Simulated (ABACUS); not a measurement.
CsI:

```
Cs I
1.0
     4.56670    0.00000    0.00000
     0.00000    4.56670    0.00000
     0.00000    0.00000    4.56670
Cs I
1 1
Direct
  0.00000 0.00000 0.00000
  0.50000 0.50000 0.50000
```

```yaml
Program: ABACUS 3.10.1
Task: single point
Functional: PBE
Potentials_or_basis: PseudoDojo NC SR 0.4.1 PBE standard
Cutoff: 966 eV
Density_cutoff: 3864 eV
Basis: plane waves
k_mesh: 6 × 6 × 6
Occupations: fermi-dirac, width 0.05 eV
Spin: no spin polarisation
```

On this cell: pressure 0.7 GPa; largest force zero by symmetry; band gap on the k mesh 3.88 eV, indirect (least direct gap 3.97 eV).

The same run follows on a disturbed copy (atoms moved at random, drawn with an rms of 0.05 Å):

```
CELL_PARAMETERS angstrom
4.56670 0.00000 0.00000
0.00000 4.56670 0.00000
0.00000 0.00000 4.56670
ATOMIC_POSITIONS crystal
Cs 0.00359 0.99980 0.00891
I 0.50622 0.50069 0.49032
```

**Question.** What does the disturbed cell give?

**Answer.** The energy moves by +1.4 meV/atom; pressure 0.8 GPa; largest force 0.067 eV/Å; band gap on the k mesh 3.89 eV, indirect (least direct gap 3.97 eV).

Forces in eV/Å, atoms in the order of the input:
```
Cs   0.010  0.003 -0.066
I   -0.010 -0.003  0.066
```

Caveats: spin-orbit coupling is left out, which moves the levels of the heavy elements.

A k mesh can miss the band edges.

Timing: of two timed runs behind this (PBE single point; inputs of 2 atoms), the shorter took 10 s of wall time and the longer 50 s, on 4 MPI ranks of Intel Xeon Platinum 8259CL (Skylake/Cascade Lake). Launch command: `OMP_NUM_THREADS=1 mpirun -np 4 abacus > log`. The hosts were shared with other jobs.
